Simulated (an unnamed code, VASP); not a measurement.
**BP: VASP beside the unnamed code**

INCAR

```
SYSTEM = BP
  PREC = Accurate
  ENCUT = 520
  EDIFF = 1E-6
  ISMEAR = -1
  SIGMA = 0.05
  LREAL = .False.
  LASPH = .True.
  NELM = 80
  ALGO = Normal
  ISIF = 2
  LWAVE = .False.
  LCHARG = .False.
  GGA = PE
  NBANDS = 16
```

KPOINTS

```
Automatic mesh
0
Gamma
  7 7 4
  0 0 0
```

Contents of POSCAR:

```
BP
1.0
    3.3158482615      0.0000000000      0.0000000000
   -1.6579241308      2.8716088296      0.0000000000
    0.0000000000      0.0000000000      5.2900735300
P B
2 2
Direct
    0.3333333333      0.6666666667      0.3745926600
    0.6666666667      0.3333333333      0.8745926600
    0.3333333333      0.6666666667      0.0004073400
    0.6666666667      0.3333333333      0.5004073400
```

input.yaml

```yaml
crystal:
  lattice:
    - [3.3158482615, 0.0, 0.0]
    - [-1.6579241308, 2.8716088296, 0.0]
    - [0.0, 0.0, 5.29007353]
  atoms:
    - { symbol: P, position: [0.3333333333, 0.6666666667, 0.37459266] }
    - { symbol: P, position: [0.6666666667, 0.3333333333, 0.87459266] }
    - { symbol: B, position: [0.3333333333, 0.6666666667, 0.00040734] }
    - { symbol: B, position: [0.6666666667, 0.3333333333, 0.50040734] }
hamiltonian:
  xc: pbe
  pseudopotentials: { kind: paw }
kpoints:
  mp_grid: { grid: [7, 7, 4] }
scf:
  occupations: { method: fermi_dirac, width: 0.05 }
output:
  forces: true
  stress: true
  eigenvalues: true
  write_density: true
  write_potential: true
  elf: true
  volumetric_format: npy
```

Change from the starting cell: strain = 0.04.

Alike in both runs: task single point; functional PBE; k mesh 7 × 7 × 4; occupations fermi-dirac, width 0.05 eV; no spin polarisation.

|  | VASP | unnamed code |
| --- | --- | --- |
| version | VASP 6.6.1 | unnamed code |
| potentials or method | VASP PAW PBE potentials, release 64 (P, B) | unnamed-code PAW |
| plane-wave cutoff (eV) | 520 | 420 |
| valence electrons in the cell | 16 | 16 |

```csv
,VASP,unnamed code,unnamed code less VASP
gap on the k mesh at the Fermi level (eV),1.09,1.10,+0.003
least direct gap on the mesh (eV),2.24,2.24,-0.001
pressure (GPa),-9.5,-9.3,+0.18
largest component of the traceless stress (GPa),9.91,9.91,-0.004
rms of the force components (eV/Å),0.149,0.150,+0.0011
```

Atom by atom the forces differ by 0.001 eV/Å (rms over components).

Caveats: an odd mesh through Γ misses points on the zone boundary, where band edges often lie (VASP); odd divisions of the mesh miss points on the zone boundary, where band edges often lie, so the gap on the mesh can be too wide (unnamed code).

Cost of the runs:

- unnamed code: 1 s of wall time on 2 threads of an Arm Neoverse V2, started by `dft run input.yaml --threads 2 --pin off --max-ram 5632MiB --backend cpu --events-out ev --progress --plain --runs-dir out`.

Each run was timed once on a host shared with other jobs, which can slow it. A time includes anything else that the run computed. The unnamed code was a development build.
